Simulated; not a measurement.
Au: band structure with PBEsol

Crystal: Au.

```
CELL_PARAMETERS angstrom
0.00000 2.03500 2.03500
2.03500 0.00000 2.03500
2.03500 2.03500 0.00000
ATOMIC_POSITIONS crystal
Au 0.00000 0.00000 0.00000
```

```json
{
  "Program": "unnamed code",
  "Task": "band structure",
  "Functional": "PBEsol",
  "Potentials or basis": "all-electron LAPW, non-relativistic",
  "Cutoff": "250 eV (chosen from the basis error)",
  "Basis error allowed": "0.001 eV/atom",
  "k mesh": "11 × 11 × 11",
  "Occupations": "fermi-dirac, width 0.05 eV",
  "Spin": "no spin polarisation"
}
```

* Pressure: 28.7 GPa
* Band gap along the path: none (metal or under the smearing width)

Levels at the corners of the path, in eV from the Fermi level:
```
point  band 18  band 19  band 20  band 21  band 22  band 23  band 24  band 25
    Γ    -6.23    -6.23    -6.23    -4.74    -4.74    13.35    17.78    17.78
    X    -8.24    -3.61    -3.25    -3.25     1.06     8.10    10.05    10.05
    W    -6.54    -6.54    -4.74    -3.25     6.13     6.13     7.77     8.72
    K    -7.20    -5.16    -4.43    -3.69     4.41     5.44     8.10    12.61
    Γ    -6.23    -6.23    -6.23    -4.74    -4.74    13.35    17.78    17.78
    L    -6.26    -6.26    -3.57    -3.57    -1.07     4.72    12.85    17.14
    U    -7.20    -5.16    -4.43    -3.69     4.41     5.44     8.10    12.61
    W    -6.54    -6.54    -4.74    -3.25     6.13     6.13     7.77     8.72
```

It took 9.1 s on 1 thread of Arm Neoverse V1, on a shared host, peak memory 0.26 GiB.

Caveat: the pressure on the cell as given is tens of GPa; relativity is left out, which matters for the heavier elements; spin-orbit coupling is left out, which moves the levels of the heavy elements.
